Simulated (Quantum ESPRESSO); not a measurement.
# Zr (Im-3m) in Quantum ESPRESSO: a series of runs

One crystal, Zr, is run at these levels: PBEsol; tasks: single point, equation of state.

Program: Quantum ESPRESSO 7.5. These are calculated values, not measurements. Logs are shortened: lines on timing, memory, paths and dates and some standing lists are left out, and cuts for length are marked.

### Step 1. Starting point

The structure is cubic, space group Im-3m (No. 229). Conventional cell: a = 3.620 Å, b = 3.620 Å, c = 3.620 Å, α = 90.00°, β = 90.00°, γ = 90.00°. Around Zr (site symmetry m-3m) lie 8 Zr at 3.14 Å.

This isn't the form of Zr at room conditions, which is hcp.

### Step 2. Single point, PBEsol, 22.30 Å³/atom

pw.in

```
&CONTROL
  calculation = 'scf'
  prefix = 'pwscf'
  outdir = './tmp'
  pseudo_dir = './pseudo'
  tprnfor = .true.
  tstress = .true.
  disk_io = 'nowf'
/
&SYSTEM
  ibrav = 0
  nat = 1
  ntyp = 1
  ecutwfc = 66
  nbnd = 12
  occupations = 'smearing'
  smearing = 'fd'
  degauss = 0.00367493
/
&ELECTRONS
  conv_thr = 2d-10
  electron_maxstep = 120
  mixing_beta = 0.5
/
ATOMIC_SPECIES
Zr    91.2240 Zr.upf
CELL_PARAMETERS angstrom
  -1.7730508568    1.7730508568    1.7730508568
   1.7730508568   -1.7730508568    1.7730508568
   1.7730508568    1.7730508568   -1.7730508568
ATOMIC_POSITIONS crystal
Zr     0.0000000000    0.0000000000    0.0000000000
K_POINTS automatic
10 10 10 0 0 0
```

Potentials or basis: PseudoDojo 0.4.1 SR PBEsol standard.

The run is started by

```sh
$ OMP_NUM_THREADS=1 pw.x -in pw.in > pw.out
```

pw.out:

```text
This program is part of the open-source Quantum ESPRESSO suite
     for quantum simulation of materials; please cite
[... 9 lines left out ...]
     --------------------
     sticks:   dense  smooth     PW     G-vecs:    dense   smooth      PW
     Sum         661     661    241                10889    10889    2347

     Using Slab Decomposition

     bravais-lattice index     =            0
     lattice parameter (alat)  =       5.8034  a.u.
     unit-cell volume          =     150.4597 (a.u.)^3
     number of atoms/cell      =            1
     number of atomic types    =            1
     number of electrons       =        12.00
     number of Kohn-Sham states=           12
     kinetic-energy cutoff     =      66.0000  Ry
     charge density cutoff     =     264.0000  Ry
     scf convergence threshold =      2.0E-10
     mixing beta               =       0.5000
     number of iterations used =            8  plain     mixing
     Exchange-correlation= PBESOL
                           (   1   4  10   8   0   0   0)

     celldm(1)=   5.803376  celldm(2)=   0.000000  celldm(3)=   0.000000
     celldm(4)=   0.000000  celldm(5)=   0.000000  celldm(6)=   0.000000

     crystal axes: (cart. coord. in units of alat)
               a(1) = (  -0.577350   0.577350   0.577350 )
               a(2) = (   0.577350  -0.577350   0.577350 )
               a(3) = (   0.577350   0.577350  -0.577350 )

     reciprocal axes: (cart. coord. in units 2 pi/alat)
               b(1) = ( -0.000000  0.866025  0.866025 )
               b(2) = (  0.866025 -0.000000  0.866025 )
               b(3) = (  0.866025  0.866025  0.000000 )

     PseudoPot. # 1 for Zr read from file:
     Zr.upf
     Pseudo is Norm-conserving + core correction, Zval = 12.0
     Generated using ONCVPSP code by D. R. Hamann
     Using radial grid of 1604 points,  6 beta functions with:
                l(1) =   0
                l(2) =   0
                l(3) =   1
                l(4) =   1
                l(5) =   2
                l(6) =   2

     atomic species   valence    mass     pseudopotential
     Zr               12.00    91.22400     Zr( 1.00)

     48 Sym. Ops., with inversion, found

   Cartesian axes

     site n.     atom                  positions (alat units)
         1        Zr     tau(   1) = (   0.0000000   0.0000000   0.0000000  )

     number of k points=    47  Fermi-Dirac smearing, width (Ry)=  0.0037
                       cart. coord. in units 2pi/alat
        k(    1) = (   0.0000000   0.0000000   0.0000000), wk =   0.0020000
        k(    2) = (   0.0866025   0.0866025   0.0000000), wk =   0.0240000
        k(    3) = (   0.1732051   0.1732051   0.0000000), wk =   0.0240000
        k(    4) = (   0.2598076   0.2598076   0.0000000), wk =   0.0240000
        k(    5) = (   0.3464102   0.3464102   0.0000000), wk =   0.0240000
        k(    6) = (  -0.4330127  -0.4330127   0.0000000), wk =   0.0120000
[... 39 lines left out ...]
        k(   46) = (  -0.8660254  -0.0866025  -0.0866025), wk =   0.0240000
        k(   47) = (  -0.8660254  -0.8660254  -0.8660254), wk =   0.0020000

     Dense  grid:    10889 G-vectors     FFT dimensions: (  32,  32,  32)

     Initial potential from superposition of free atoms

     starting charge      11.9978, renormalised to      12.0000
     Starting wfcs are   10 randomized atomic wfcs +    2 random wfcs

     Self-consistent Calculation

     iteration #  1     ecut=    66.00 Ry     beta= 0.50
     Davidson diagonalization with overlap
     ethr =  1.00E-02,  avg # of iterations =  3.7

     Threshold (ethr) on eigenvalues was too large:
     Diagonalizing with lowered threshold

     Davidson diagonalization with overlap
     ethr =  8.89E-05,  avg # of iterations =  2.9

     total energy              =    -101.18788999 Ry
     estimated scf accuracy    <       0.01177517 Ry

     iteration #  2     ecut=    66.00 Ry     beta= 0.50
     Davidson diagonalization with overlap
     ethr =  9.81E-05,  avg # of iterations =  1.8

     total energy              =    -101.18936553 Ry
     estimated scf accuracy    <       0.00041370 Ry

     iteration #  3     ecut=    66.00 Ry     beta= 0.50
     Davidson diagonalization with overlap
     ethr =  3.45E-06,  avg # of iterations =  2.8

     total energy              =    -101.18943602 Ry
     estimated scf accuracy    <       0.00003446 Ry
[... 19 lines left out ...]
     total energy              =    -101.18943771 Ry
     estimated scf accuracy    <          6.7E-10 Ry

     iteration #  7     ecut=    66.00 Ry     beta= 0.50
     Davidson diagonalization with overlap
     ethr =  5.59E-12,  avg # of iterations =  2.6

     total energy              =    -101.18943771 Ry
     estimated scf accuracy    <          2.2E-10 Ry

     iteration #  8     ecut=    66.00 Ry     beta= 0.50
     Davidson diagonalization with overlap
     ethr =  1.82E-12,  avg # of iterations =  2.0

     End of self-consistent calculation

          k = 0.0000 0.0000 0.0000 (  1409 PWs)   bands (ev):

   -33.8912 -11.3603 -11.3603 -11.3603   8.9632  15.5565  15.5565  15.5565
    18.1606  18.1606  27.0511  27.0511

          k = 0.0866 0.0866 0.0000 (  1385 PWs)   bands (ev):

   -33.8741 -11.4751 -11.3951 -11.3613   9.3165  15.3228  15.4643  15.9048
    17.8337  18.1599  27.3474  27.6877

          k = 0.1732 0.1732 0.0000 (  1372 PWs)   bands (ev):

   -33.8288 -11.7667 -11.4847 -11.3638  10.2344  14.7815  15.0590  16.9115
    17.6003  18.2158  27.5936  29.0126

          k = 0.2598 0.2598 0.0000 (  1356 PWs)   bands (ev):

   -33.7723 -12.1109 -11.5933 -11.3670  11.1982  14.2133  14.8202  17.8682
    18.4129  18.4448  26.5498  27.8535

          k = 0.3464 0.3464 0.0000 (  1354 PWs)   bands (ev):

   -33.7261 -12.3780 -11.6793 -11.3697  11.5171  13.8111  15.5318  18.1609
    18.7132  20.1655  25.2104  26.0495

          k =-0.4330-0.4330 0.0000 (  1352 PWs)   bands (ev):

   -33.7083 -12.4776 -11.7118 -11.3708  11.5021  13.6682  16.1990  18.1696
    18.8788  21.0914  24.6459  25.2597

          k = 0.1732 0.0866 0.0866 (  1380 PWs)   bands (ev):

   -33.8429 -11.6752 -11.4348 -11.3885   9.9626  15.0174  15.0850  16.6397
    17.4526  18.3087  27.8650  28.5397

          k = 0.2598 0.1732 0.0866 (  1364 PWs)   bands (ev):

   -33.7919 -11.9722 -11.5440 -11.4020  10.9887  14.4551  14.6385  17.4218
    17.9861  18.5535  27.4979  28.5827

          k = 0.3464 0.2598 0.0866 (  1366 PWs)   bands (ev):

   -33.7404 -12.2528 -11.6634 -11.4079  11.7005  13.9912  14.7722  17.8081
    18.7698  19.6952  26.0085  27.0063
[... 58 lines left out ...]
   -33.7004 -12.2519 -11.8654 -11.5697  12.9015  13.6492  14.5906  18.5844
    18.9296  23.0569  23.5504  25.9465

          k = 0.0000-0.0866 0.2598 (  1371 PWs)   bands (ev):

   -33.8133 -11.7689 -11.5217 -11.4504  10.5449  15.0770  15.1310  16.5714
    16.7875  18.8161  28.2398  29.1008

          k = 0.5196 0.3464 0.3464 (  1352 PWs)   bands (ev):

   -33.6936 -12.0747 -12.0747 -11.6037  13.1296  14.1279  14.1279  18.8317
    18.8317  22.7402  24.6390  24.6390

          k =-0.0000-0.1732 0.3464 (  1378 PWs)   bands (ev):

   -33.7584 -12.0949 -11.6322 -11.4496  11.4986  14.5484  14.5974  17.0004
    18.3229  18.9873  26.6268  28.5082

          k = 0.0866-0.0866 0.3464 (  1373 PWs)   bands (ev):

   -33.7652 -11.9866 -11.6304 -11.5061  11.4773  14.4683  15.0304  16.4116
    17.8336  19.1015  27.1627  29.3242

          k = 0.0000-0.2598 0.4330 (  1360 PWs)   bands (ev):

   -33.7134 -12.3497 -11.7197 -11.4477  11.8214  14.1662  14.8953  17.4633
    19.2996  20.0662  25.5759  26.7517

          k = 0.0866-0.1732 0.4330 (  1364 PWs)   bands (ev):

   -33.7166 -12.2192 -11.7585 -11.5159  12.2071  13.9670  14.7987  16.9458
    18.9042  19.8516  26.0656  28.3446
[... 23 lines left out ...]
   -33.7029 -12.2032 -11.7418 -11.7418  13.6507  13.6507  13.8030  18.8590
    18.8590  23.2707  23.5686  26.2135

          k = 0.4330 0.4330 0.3464 (  1366 PWs)   bands (ev):

   -33.6955 -12.0975 -11.9063 -11.7549  13.5904  13.6449  14.2853  18.9169
    18.9984  22.5245  24.3047  25.6851

          k = 0.0000 0.0000 0.3464 (  1389 PWs)   bands (ev):

   -33.7726 -11.8282 -11.6172 -11.6172  11.3340  15.0387  15.6130  15.6130
    16.8416  19.1891  27.7341  30.0180

          k =-0.0000-0.0866 0.4330 (  1368 PWs)   bands (ev):

   -33.7217 -12.0581 -11.7326 -11.6554  12.1809  14.0220  15.4726  16.2317
    18.0821  19.2646  26.9039  29.9669

          k = 0.0000-0.1732 0.5196 (  1354 PWs)   bands (ev):

   -33.6802 -12.2752 -11.8239 -11.6470  12.4631  13.7515  15.1902  16.5928
    19.8245  19.9809  25.9528  28.4584

          k = 0.0866-0.0866 0.5196 (  1357 PWs)   bands (ev):

   -33.6779 -12.1811 -11.8775 -11.7009  12.7387  13.2969  15.5428  16.7835
    18.7876  20.0445  26.5512  28.4613

          k =-0.8660-0.2598-0.2598 (  1354 PWs)   bands (ev):

   -33.6642 -12.3583 -11.8583 -11.6418  12.3719  13.9201  15.0791  16.4747
    20.8266  21.0386  24.6760  27.2218

          k =-0.7794-0.1732-0.2598 (  1354 PWs)   bands (ev):

   -33.6505 -12.2687 -11.9819 -11.6980  12.7104  13.2625  15.1490  17.2715
    19.5977  21.9817  24.7038  26.5189

          k =-0.6928-0.1732-0.1732 (  1352 PWs)   bands (ev):

   -33.6392 -12.1632 -12.1632 -11.6991  12.9601  12.9601  14.8276  18.7410
    18.7410  23.7177  24.3667  24.3667

          k =-0.0000-0.0000 0.5196 (  1365 PWs)   bands (ev):

   -33.6761 -12.0587 -11.8537 -11.8537  12.6413  13.2491  16.5076  16.5076
    18.2480  19.2676  27.8245  28.9218

          k = 0.0000-0.0866 0.6062 (  1359 PWs)   bands (ev):

   -33.6388 -12.1831 -11.9495 -11.8830  12.5769  12.7645  16.7402  16.9778
    19.5837  20.2406  26.1444  26.8586

          k =-0.8660-0.1732-0.1732 (  1344 PWs)   bands (ev):

   -33.6245 -12.2491 -11.9855 -11.8741  12.3653  12.7389  16.7148  16.9916
    20.6032  21.8380  24.0811  25.6434

          k =-0.7794-0.0866-0.1732 (  1356 PWs)   bands (ev):

   -33.6145 -12.1861 -12.0806 -11.9026  12.3191  12.4246  16.6868  18.4432
    19.6905  22.1571  24.3406  24.8487

          k = 0.0000 0.0000 0.6928 (  1352 PWs)   bands (ev):

   -33.6051 -12.1261 -12.0486 -12.0486  12.0937  12.2060  18.3252  18.3252
    19.6923  20.7045  24.9644  24.9644

          k =-0.8660-0.0866-0.0866 (  1354 PWs)   bands (ev):

   -33.5921 -12.1588 -12.0860 -12.0558  11.9096  11.9664  18.7483  18.8288
    20.4307  22.1064  23.1624  23.7186

          k =-0.8660-0.8660-0.8660 (  1368 PWs)   bands (ev):

   -33.5797 -12.1238 -12.1238 -12.1238  11.6983  11.6983  20.3666  20.3666
    20.3666  22.1441  22.1441  22.1441

     the Fermi energy is    14.4492 ev

!    total energy              =    -101.18943771 Ry
     estimated scf accuracy    <          1.3E-12 Ry
     smearing contrib. (-TS)   =      -0.00101393 Ry
     internal energy E=F+TS    =    -101.18842378 Ry

     The total energy is F=E-TS. E is the sum of the following terms:
     one-electron contribution =     -16.31869925 Ry
     hartree contribution      =      13.26895709 Ry
     xc contribution           =     -19.93587274 Ry
     ewald contribution        =     -78.20280888 Ry

     convergence has been achieved in   8 iterations

     Forces acting on atoms (cartesian axes, Ry/au):

     atom    1 type  1   force =     0.00000000    0.00000000    0.00000000

     Total force =     0.000000     Total SCF correction =     0.000000

     Computing stress (Cartesian axis) and pressure

          total   stress  (Ry/bohr**3)                   (kbar)     P=      -22.63
  -0.00015380  -0.00000000  -0.00000000          -22.63       -0.00       -0.00
  -0.00000000  -0.00015380  -0.00000000           -0.00      -22.63       -0.00
  -0.00000000  -0.00000000  -0.00015380           -0.00       -0.00      -22.63

=------------------------------------------------------------------------------=
   JOB DONE.
=------------------------------------------------------------------------------=
```

Wall time 7.5 s (1 thread of Arm Neoverse V1, shared host); peak memory 0.05 GiB.

What came out:

```
Free energy            : -1376.7524 eV
Pressure               : -2.3 GPa
Band gap on the k mesh : none (metal or under the smearing width)
```

### Step 3. Single point, PBEsol, 22.77 Å³/atom

pw.in, as its differences from that of step 2:

```diff
@@ -27,5 +27,5 @@
 CELL_PARAMETERS angstrom
-  -1.7730508568    1.7730508568    1.7730508568
-   1.7730508568   -1.7730508568    1.7730508568
-   1.7730508568    1.7730508568   -1.7730508568
+  -1.7855375418    1.7855375418    1.7855375418
+   1.7855375418   -1.7855375418    1.7855375418
+   1.7855375418    1.7855375418   -1.7855375418
 ATOMIC_POSITIONS crystal
```

Potentials or basis: PseudoDojo 0.4.1 SR PBEsol standard.

The run is started by

```sh
$ OMP_NUM_THREADS=1 pw.x -in pw.in > pw.out
```

Run time: 6.8 s. Hardware: 1 thread of Arm Neoverse V1, shared host; peak memory 0.05 GiB.

The run converged. Its results:

```
Free energy            : -1376.7432 eV
Pressure               : -4.0 GPa
Band gap on the k mesh : none (metal or under the smearing width)
```

### Step 4. Single point, PBEsol, 23.24 Å³/atom

pw.in, as its differences from that of step 3:

```diff
@@ -27,5 +27,5 @@
 CELL_PARAMETERS angstrom
-  -1.7855375418    1.7855375418    1.7855375418
-   1.7855375418   -1.7855375418    1.7855375418
-   1.7855375418    1.7855375418   -1.7855375418
+  -1.7978519830    1.7978519830    1.7978519830
+   1.7978519830   -1.7978519830    1.7978519830
+   1.7978519830    1.7978519830   -1.7978519830
 ATOMIC_POSITIONS crystal
```

The run is started by

```sh
$ OMP_NUM_THREADS=1 pw.x -in pw.in > pw.out
```

Run time: 6.9 s. Hardware: 1 thread of Arm Neoverse V1, shared host; peak memory 0.05 GiB.

Results (log left out):

```
Free energy            : -1376.7291 eV
Pressure               : -5.5 GPa
Band gap on the k mesh : none (metal or under the smearing width)
```

### Step 5. Single point, PBEsol, 23.72 Å³/atom

pw.in, as its differences from that of step 4:

```diff
@@ -27,5 +27,5 @@
 CELL_PARAMETERS angstrom
-  -1.7978519830    1.7978519830    1.7978519830
-   1.7978519830   -1.7978519830    1.7978519830
-   1.7978519830    1.7978519830   -1.7978519830
+  -1.8100000000    1.8100000000    1.8100000000
+   1.8100000000   -1.8100000000    1.8100000000
+   1.8100000000    1.8100000000   -1.8100000000
 ATOMIC_POSITIONS crystal
```

The run is started by

```sh
$ OMP_NUM_THREADS=1 pw.x -in pw.in > pw.out
```

Run time: 7.7 s. Hardware: 1 thread of Arm Neoverse V1, shared host; peak memory 0.05 GiB.

It converged, with:

| Quantity | Value |
| --- | --- |
| Free energy | -1376.7107 eV |
| Pressure | -6.9 GPa |
| Band gap on the k mesh | none (metal or under the smearing width) |

### Step 6. Single point, PBEsol, 24.19 Å³/atom

pw.in, as its differences from that of step 5:

```diff
@@ -27,5 +27,5 @@
 CELL_PARAMETERS angstrom
-  -1.8100000000    1.8100000000    1.8100000000
-   1.8100000000   -1.8100000000    1.8100000000
-   1.8100000000    1.8100000000   -1.8100000000
+  -1.8219871043    1.8219871043    1.8219871043
+   1.8219871043   -1.8219871043    1.8219871043
+   1.8219871043    1.8219871043   -1.8219871043
 ATOMIC_POSITIONS crystal
```

Potentials or basis: PseudoDojo 0.4.1 SR PBEsol standard.

The run is started by

```sh
$ OMP_NUM_THREADS=1 pw.x -in pw.in > pw.out
```

Wall time 7.8 s (1 thread of Arm Neoverse V1, shared host); peak memory 0.05 GiB.

Results (log left out):

```yaml
Free_energy: -1376.6883 eV
Pressure: -8.2 GPa
Band_gap_on_the_k_mesh: none (metal or under the smearing width)
```

### Step 7. Single point, PBEsol, 24.67 Å³/atom

pw.in, as its differences from that of step 6:

```diff
@@ -27,5 +27,5 @@
 CELL_PARAMETERS angstrom
-  -1.8219871043    1.8219871043    1.8219871043
-   1.8219871043   -1.8219871043    1.8219871043
-   1.8219871043    1.8219871043   -1.8219871043
+  -1.8338185209    1.8338185209    1.8338185209
+   1.8338185209   -1.8338185209    1.8338185209
+   1.8338185209    1.8338185209   -1.8338185209
 ATOMIC_POSITIONS crystal
```

The run is started by

```sh
$ OMP_NUM_THREADS=1 pw.x -in pw.in > pw.out
```

Wall time 7.9 s (1 thread of Arm Neoverse V1, shared host); peak memory 0.05 GiB.

Results (log left out):

```
Free energy            : -1376.6622 eV
Pressure               : -9.4 GPa
Band gap on the k mesh : none (metal or under the smearing width)
```

### Step 8. Single point, PBEsol, 25.14 Å³/atom

pw.in, as its differences from that of step 7:

```diff
@@ -27,5 +27,5 @@
 CELL_PARAMETERS angstrom
-  -1.8338185209    1.8338185209    1.8338185209
-   1.8338185209   -1.8338185209    1.8338185209
-   1.8338185209    1.8338185209   -1.8338185209
+  -1.8454992086    1.8454992086    1.8454992086
+   1.8454992086   -1.8454992086    1.8454992086
+   1.8454992086    1.8454992086   -1.8454992086
 ATOMIC_POSITIONS crystal
```

The run is started by

```sh
$ OMP_NUM_THREADS=1 pw.x -in pw.in > pw.out
```

Wall time 8 s (1 thread of Arm Neoverse V1, shared host); peak memory 0.05 GiB.

It converged, with:

| Property | Result |
| --- | --- |
| Free energy | -1376.6327 eV |
| Pressure | -10.5 GPa |
| Band gap on the k mesh | none (metal or under the smearing width) |

### Step 9. Equation of state, PBEsol

Potentials or basis: PseudoDojo 0.4.1 SR PBEsol standard.

No new run: the results of the series are fitted here.

Results:

```
Equilibrium volume : 21.71 Å³/atom (rough: see the caveat)
Bulk modulus       : 89 GPa (rough)
```

Energy against volume, from the lowest point:
```csv
volume (Å³/atom),energy (meV/atom)
22.296,0.00
22.770,9.23
23.245,23.30
23.719,41.73
24.193,64.14
24.668,90.24
25.142,119.75
```

Caveat: the minimum lies near or beyond the end of the volumes run.

### Step 10. The reference run

An earlier run on the cell as given: functional PBE; potentials or basis SSSP 1.3 efficiency PBE; cutoff 748 eV; density cutoff 5987 eV; k mesh 10 × 10 × 10; occupations fermi-dirac, width 0.05 eV; no spin polarisation.

* Pressure: -3.4 GPa
* Band gap on the k mesh: none (metal or under the smearing width)
